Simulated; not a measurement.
Crystal: KF (Carobbiite).

```
K F
1.0
     0.00000    2.67185    2.67185
     2.67185    0.00000    2.67185
     2.67185    2.67185    0.00000
K F
1 1
Direct
  0.00000 0.00000 0.00000
  0.50000 0.50000 0.50000
```

Base run:

| Item | Value |
| --- | --- |
| Program | unnamed code |
| Functional | PBEsol |
| Potentials or basis | all-electron LAPW, scalar-relativistic |
| Cutoff | 203 eV (chosen from the basis error) |
| Basis error allowed | 0.001 eV/atom |
| k mesh | 9 × 9 × 9 |
| Occupations | fermi-dirac, width 0.05 eV |
| Spin | no spin polarisation |

Its results: band gap on the k mesh 6.04 eV, direct; pressure -0.7 GPa.

The run is repeated on the same cell with these changes: functional from PBEsol to r2SCAN. What comes out?

Band gap on the k mesh 6.83 eV, direct; pressure -0.5 GPa.

r2SCAN gives the wider gap, since meta-GGAs in the generalised Kohn-Sham scheme recover part of the derivative discontinuity.

Wall-clock times with 2 atoms in the input: PBEsol band structure, 9.1 s; r2SCAN band structure, 11 s. They ran on one thread of Arm Neoverse V1. This isn't a like-for-like benchmark. The hosts were shared, so the times are rough. The program was a development build.
